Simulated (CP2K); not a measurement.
LiPb under changes of volume

One of the cells (22.213 Å³/atom); the others are scaled copies at fixed shape and fractional positions:

```
Pb Li
1.0
     3.54184    0.00000    0.00000
     0.03093    3.54171    0.00000
     0.03093    0.03067    3.54157
Pb Li
1 1
Direct
  0.00000 0.00000 0.00000
  0.50000 0.50000 0.50000
```

```yaml
Program: CP2K 2026.2
Functional: PBE
Potentials_or_basis: POTENTIAL_UZH Pb GTH-PBE-q4, Li GTH-PBE-q3; TZVP-MOLOPT-PBE-GTH basis
Density_cutoff: 6123 eV
k_mesh: 8 × 8 × 8
Occupations: fermi-dirac, width 0.05 eV
Spin: no spin polarisation
```

```csv
volume (Å³/atom),energy over the lowest point (meV/atom),pressure (GPa)
20.880,?,?
21.325,16.85,3.2
21.769,9.33,2.3
22.213,4.16,1.5
22.657,1.11,0.8
23.102,0.00,0.1
23.546,0.59,-0.5
```

Task: What does the run at 20.880 Å³/atom give?

Result: Energy over the lowest point 26.97 meV/atom; pressure 4.2 GPa.

Worked out: A Birch-Murnaghan fit of order 3 (a polynomial in V^(-2/3)) to the other rows has its minimum at 23.16 Å³/atom with B0 = V·E''(V) = 32 GPa and B' = 4.4 at fixed shape and positions, which overstates the stiffness. It gives 27.03 meV/atom at 20.880 Å³/atom, against the run's 26.97, and -dE/dV = 4.2 GPa, against 4.2.

Energies are extrapolated to zero smearing.

Caveats: the basis of atomic orbitals isn't converged, which shifts pressures, moduli and gaps.

Time and hardware: 7 timed runs behind this (PBE single point; inputs of 2 atoms) needed 20 to 32 s of wall time each (median 30 s), on one thread of Arm Neoverse N1. Launch command: `OMP_NUM_THREADS=1 cp2k.psmp -i lipb_eos.inp -o lipb_eos.out`. The hosts were shared with other jobs, which can slow a run.
